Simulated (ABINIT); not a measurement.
The system is LiBr.

```
Br Li
1.0
     0.00000    2.75065    2.75065
     2.75065    0.00000    2.75065
     2.75065    2.75065    0.00000
Br Li
1 1
Cartesian
  2.7506 2.7506 2.7506
  0.0000 0.0000 0.0000
```

Base run:

- Program: ABINIT 10.8.3 (patched build)
- Functional: LDA
- Potentials or basis: JTH PAW LDA v2.0
- Cutoff: 408 eV
- k mesh: 8 × 8 × 8
- Occupations: fermi-dirac, width 0.05 eV
- Spin: no spin polarisation

Its results: band gap on the k mesh 4.64 eV, direct.

The run is repeated on the same cell with these changes: functional from LDA to TB-mBJ; cutoff from 408 eV to 490 eV; fine-grid cutoff from 816.342 eV to 979.61 eV. What comes out?

Band gap on the k mesh 6.83 eV, direct.

Caveats: the constant c of TB-mBJ comes from the pseudo density here, which moves gaps by up to 0.3 eV between sets of potentials (some runs).

Wall times with 2 atoms in the input: LDA band structure, 7.2 s; TB-mBJ band structure, 91 s. They ran on 4 MPI ranks of Intel Xeon Platinum 8259CL (Skylake/Cascade Lake). Each time covers all that its run computed. The hosts were shared with other jobs.
